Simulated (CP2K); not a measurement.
Set up this calculation in CP2K 2026.2, as the native input.

```yaml
Task: projected density of states
Functional: LDA
Potentials_or_basis: GTH_POTENTIALS Se GTH-PADE-q6, Ti GTH-PADE-q12; DZVP-MOLOPT-SR-GTH basis
Density_cutoff: 6123 eV
k_mesh: 7 × 7 × 4
Occupations: fermi-dirac, width 0.05 eV
Spin: no spin polarisation
Hubbard_terms: Ti d U = 6.0 eV
SCF_solver: diagonalisation with k points
Quickstep_method: GPW
EPS_DEFAULT: 1.0E-9
EPS_SCF: 1.0E-6
MAX_SCF: 100
SCF_GUESS: ATOMIC
k_points_reduced_by_the_point_group: yes
Mesh_centred_on_Gamma: yes
CHOLESKY: OFF
EPS_EIGVAL: 1.0E-7
MIXING_METHOD: BROYDEN_MIXING
MIXING_ALPHA: 0.4
NBUFFER: 8
NGRIDS: 4
Basis_sets: Se DZVP-MOLOPT-SR-GTH-q6, Ti DZVP-MOLOPT-SR-GTH-q12
Potentials: Se GTH-PADE-q6 of GTH_POTENTIALS, Ti GTH-PADE-q12 of GTH_POTENTIALS
ADDED_MOS: "[15]"
PLUS_U_METHOD: MULLIKEN
Shape_of_the_broadening: GAUSSIAN
Broadening_of_the_DOS_eV: 0.2 eV
Step_of_the_DOS_eV: 0.05 eV
REL_CUTOFF_Ry: 60 Ry
MIXING_BETA_1/bohr: 1.5 1/bohr
CUTOFF_of_the_grids: 450 Ry
```

TiSe2:

```
Se Ti
1.0
     3.53600    0.00000    0.00000
    -1.76800    3.06227    0.00000
     0.00000    0.00000    6.00400
Se Ti
2 1
Direct
  0.66667 0.33333 0.74480
  0.33333 0.66667 0.25520
  0.00000 0.00000 0.00000
```

One way to write it, as run:

tise2_pdos.inp

```
&GLOBAL
  PROJECT tise2_pdos
  RUN_TYPE ENERGY_FORCE
  PRINT_LEVEL LOW
&END GLOBAL
&FORCE_EVAL
  METHOD QS
  STRESS_TENSOR ANALYTICAL
  &DFT
    BASIS_SET_FILE_NAME BASIS_MOLOPT
    POTENTIAL_FILE_NAME GTH_POTENTIALS
    PLUS_U_METHOD MULLIKEN
    &MGRID
      CUTOFF 450
      REL_CUTOFF 60
      NGRIDS 4
    &END MGRID
    &QS
      METHOD GPW
      EPS_DEFAULT 1.0E-9
    &END QS
    &KPOINTS
      SCHEME MONKHORST-PACK 7 7 4
      GAMMA_CENTERED T
      SYMMETRY T
      SYMMETRY_BACKEND SPGLIB
    &END KPOINTS
    &SCF
      SCF_GUESS ATOMIC
      EPS_SCF 1.0E-6
      MAX_SCF 100
      ADDED_MOS 15
      CHOLESKY OFF
      EPS_EIGVAL 1.0E-7
      &DIAGONALIZATION ON
        ALGORITHM STANDARD
      &END DIAGONALIZATION
      &MIXING ON
        METHOD BROYDEN_MIXING
        ALPHA 0.4
        BETA 1.5
        NBUFFER 8
      &END MIXING
      &SMEAR ON
        METHOD FERMI_DIRAC
        ELECTRONIC_TEMPERATURE 580.23
      &END SMEAR
    &END SCF
    &XC
      &XC_FUNCTIONAL
        &LDA_X
        &END LDA_X
        &LDA_C_PW
        &END LDA_C_PW
      &END XC_FUNCTIONAL
    &END XC
    &PRINT
      &KPOINTS ON
      &END KPOINTS
      &MULLIKEN ON
      &END MULLIKEN
      &MO ON
        ENERGIES T
        OCCUPATION_NUMBERS T
        &EACH
          QS_SCF 0
        &END EACH
        ADD_LAST NUMERIC
      &END MO
      &DOS ON
        &PDOS
          COMPONENTS F
        &END PDOS
        &CURVE
          ENERGY_UNIT EV
          ENERGY_ZERO ABSOLUTE
          &BROADEN
            TYPE GAUSSIAN
            WIDTH [eV] 0.2
          &END BROADEN
        &END CURVE
        DELTA_E 0.001837
      &END DOS
    &END PRINT
  &END DFT
  &SUBSYS
    &CELL
      A 3.5360000000 0.0000000000 0.0000000000
      B -1.7680000000 3.0622658278 0.0000000000
      C 0.0000000000 0.0000000000 6.0040000000
      PERIODIC XYZ
    &END CELL
    &COORD
      SCALED
      Se  0.6666666667 0.3333333333 0.7448000000
      Se  0.3333333333 0.6666666667 0.2552000000
      Ti  0.0000000000 0.0000000000 0.0000000000
    &END COORD
    &KIND Se
      BASIS_SET DZVP-MOLOPT-SR-GTH-q6
      POTENTIAL GTH-PADE-q6
    &END KIND
    &KIND Ti
      BASIS_SET DZVP-MOLOPT-SR-GTH-q12
      POTENTIAL GTH-PADE-q12
      &DFT_PLUS_U
        L 2
        U_MINUS_J [eV] 6.0
      &END DFT_PLUS_U
    &END KIND
    &PRINT
      &ATOMIC_COORDINATES ON
      &END ATOMIC_COORDINATES
      &CELL ON
      &END CELL
    &END PRINT
  &END SUBSYS
  &PRINT
    &FORCES ON
    &END FORCES
    &STRESS_TENSOR ON
    &END STRESS_TENSOR
  &END PRINT
&END FORCE_EVAL
```

Potentials or basis: GTH_POTENTIALS Se GTH-PADE-q6, Ti GTH-PADE-q12; DZVP-MOLOPT-SR-GTH basis.

Launch:

```console
$ OMP_NUM_THREADS=1 cp2k.psmp -i tise2_pdos.inp -o tise2_pdos.out
```

It gave:

```json
{"Largest force": "0.342 eV/Å", "Band gap on the k mesh": "none (metal or under the smearing width)", "Mulliken charges": "Se -0.26; Ti +0.53 e"}
```

Caveat: Mulliken charges move with the basis; this program's U acts on Mulliken populations of all basis functions of the shell, so it isn't the U of plane-wave codes; energies scatter by some meV and the pressure isn't listed; the basis of atomic orbitals isn't converged, which shifts pressures, moduli and gaps; U without spin polarisation on a metal has little footing.

Wall time 25 s on 1 thread of Arm Neoverse V2 (shared host), peak memory 0.28 GiB.
